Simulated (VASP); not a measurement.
Here is a VASP 6.6.1 calculation.

The input POSCAR:

```
NaMgF3
1.0
    3.9508390000      0.0000000000      0.0000000000
    0.0000000000      3.9508390000      0.0000000000
    0.0000000000      0.0000000000      3.9508390000
Mg Na F
1 1 3
Direct
    0.5000000000      0.5000000000      0.5000000000
    0.0000000000      0.0000000000      0.0000000000
    0.0000000000      0.5000000000      0.5000000000
    0.5000000000      0.0000000000      0.5000000000
    0.5000000000      0.5000000000      0.0000000000
```

File INCAR.step1:

```
SYSTEM = NaMgF3
PREC     = Accurate       ! precision mode
ENCUT    = 520            ! plane-wave cutoff, eV
EDIFF    = 1E-5           ! SCF threshold, eV
ISMEAR   = 0              ! smearing method
SIGMA    = 0.02           ! smearing width, eV
LREAL    = .FALSE.        ! projectors in reciprocal space
LASPH    = .TRUE.         ! aspherical terms in the spheres
NELM     = 80             ! most SCF steps
ALGO     = Normal         ! electronic algorithm
ISIF     = 2              ! what is computed and relaxed
LWAVE    = .TRUE.         ! write WAVECAR
LCHARG   = .FALSE.        ! write CHGCAR
GGA      = PE             ! functional
KPAR     = 4
```

INCAR.step2

```
SYSTEM = NaMgF3
PREC     = Accurate       ! precision mode
ENCUT    = 520            ! plane-wave cutoff, eV
EDIFF    = 1E-7           ! SCF threshold, eV
ISMEAR   = 0              ! smearing method
SIGMA    = 0.02           ! smearing width, eV
LREAL    = .FALSE.        ! projectors in reciprocal space
LASPH    = .TRUE.         ! aspherical terms in the spheres
NELM     = 80             ! most SCF steps
ALGO     = Normal         ! electronic algorithm
ISIF     = 2              ! what is computed and relaxed
LWAVE    = .FALSE.        ! write WAVECAR
LCHARG   = .FALSE.        ! write CHGCAR
GGA      = PE             ! functional
LHFCALC  = .TRUE.         ! exact exchange
AEXX     = 0.25           ! exact-exchange fraction
PRECFOCK = Fast         
ISTART   = 1            
HFRCUT   = -1           
KPAR     = 4
```

The input KPOINTS:

```
regular mesh
0
G
  4 4 4
  0 0 0
```

Contents of KPOINTS_OPT:

```
path GXMGRX,MR
12
line-mode
reciprocal
 0.0000000000  0.0000000000  0.0000000000  G
 0.0000000000  0.5000000000  0.0000000000  X

 0.0000000000  0.5000000000  0.0000000000  X
 0.5000000000  0.5000000000  0.0000000000  M

 0.5000000000  0.5000000000  0.0000000000  M
 0.0000000000  0.0000000000  0.0000000000  G

 0.0000000000  0.0000000000  0.0000000000  G
 0.5000000000  0.5000000000  0.5000000000  R

 0.5000000000  0.5000000000  0.5000000000  R
 0.0000000000  0.5000000000  0.0000000000  X

 0.5000000000  0.5000000000  0.0000000000  M
 0.5000000000  0.5000000000  0.5000000000  R
```

Potentials or basis: VASP PAW PBE potentials, release 64 (Mg, Na_pv, F).

Launch:

```bash
$ cat potpaw_PBE.64/Mg/POTCAR potpaw_PBE.64/Na_pv/POTCAR potpaw_PBE.64/F/POTCAR > POTCAR
$ cp INCAR.step1 INCAR
$ mpirun -np 4 vasp_std > vasp.out
$ cp INCAR.step2 INCAR
$ mpirun -np 4 vasp_std > vasp.out
```

**Question.** What does it give for the pressure?

**Answer.** -2.7 GPa.

**Question.** Estimate the band gap along the path.

**Answer.** 8.84 eV, indirect (least direct gap 9.27 eV).

Levels at the corners of the path, in eV from the valence-band top:
```
point  band 12  band 13  band 14  band 15  band 16  band 17  band 18  band 19
    Γ    -0.68    -0.43    -0.43    -0.43     8.84    16.45    16.48    16.48
    X    -1.07    -0.87    -0.52    -0.52    11.85    12.31    17.96    18.04
    X    -1.07    -0.87    -0.52    -0.52    11.85    12.31    17.96    18.05
    M    -1.16    -1.06    -1.06    -0.01    13.50    14.14    14.14    16.26
    M    -1.16    -1.06    -1.06    -0.01    13.50    14.14    14.14    16.26
    Γ    -0.68    -0.43    -0.43    -0.43     8.84    16.45    16.48    16.48
    Γ    -0.68    -0.43    -0.43    -0.43     8.84    16.45    16.48    16.48
    R    -1.15     0.00     0.00     0.00    13.26    15.94    15.95    15.99
    R    -1.15     0.00     0.00     0.00    13.26    15.95    15.96    16.01
    X    -1.07    -0.87    -0.52    -0.52    11.85    12.31    17.96    18.04
    M    -1.16    -1.06    -1.06    -0.01    13.50    14.14    14.14    16.26
    R    -1.15     0.00     0.00     0.00    13.26    15.95    15.96    16.06
```

Caveat: the PAW data sets were made with another functional, which shifts forces and pressure a little.

Cost: the PBE0 band structure behind this (5 atoms in its input) took 5.9 min of wall time on 4 MPI ranks of Intel Xeon Platinum 8559C (Emerald Rapids). The host was shared with other jobs, which can slow a run.
